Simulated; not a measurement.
The system is MnGaGe.

```
Ge Ga Mn
1.0
     3.94596    0.00000    0.00000
     0.00000    3.94596    0.00000
     0.00000    0.00000    5.91088
Ge Ga Mn
2 2 2
Direct
  0.50000 0.00000 0.71905
  0.00000 0.50000 0.28095
  0.50000 0.00000 0.29623
  0.00000 0.50000 0.70377
  0.50000 0.50000 0.00000
  0.00000 0.00000 0.00000
```

The cell is a database's computed one.

Base run:

```yaml
Program: an electronic-structure code
Functional: PBEsol
Potentials_or_basis: built-in PAW
Cutoff: "420 eV (not typed: the program's choice for these potentials)"
k_mesh: 6 × 6 × 4
Occupations: fermi-dirac, width 0.05 eV
Spin: collinear spin, ferromagnetic start
Starting_moments: "[0.0, 0.0, 0.0, 0.0, 4.0, 4.0] μB"
Fixed_moment: 8 μB
```

Its results: pressure 7.2 GPa; site moments Ge +0.06; Ga +0.07; Mn +3.44 μB; largest force 0.382 eV/Å.

Problem. The run is repeated on the same cell with these changes: fixed moment from 8 μB to 4 μB; moments at the start from [0.0, 0.0, 0.0, 0.0, 4.0, 4.0] to [0.0, 0.0, 0.0, 0.0, 2.0, 2.0]. What comes out?

Solution. Pressure -6.6 GPa; site moments Ge -0.06; Ga -0.03; Mn +2.06 μB; largest force 0.409 eV/Å.

Caveats: the total moment is fixed, so each spin has its own Fermi level; the PAW data sets come from PBE, with cores solved anew for the run's functional, which leaves a small shift of forces and pressure; the thresholds are loose for stress.

Of two timed runs behind this (PBEsol single point; inputs of 6 atoms), the shorter took 16 s of wall time and the longer 21 s, on 2 threads of Arm Neoverse V2. Launch command: `dft run input.yaml --threads 2 --pin off --max-ram 5632MiB --backend cpu --events-out ev --progress --plain --runs-dir out`. The hosts were shared, so the times are rough. The program was a development build.
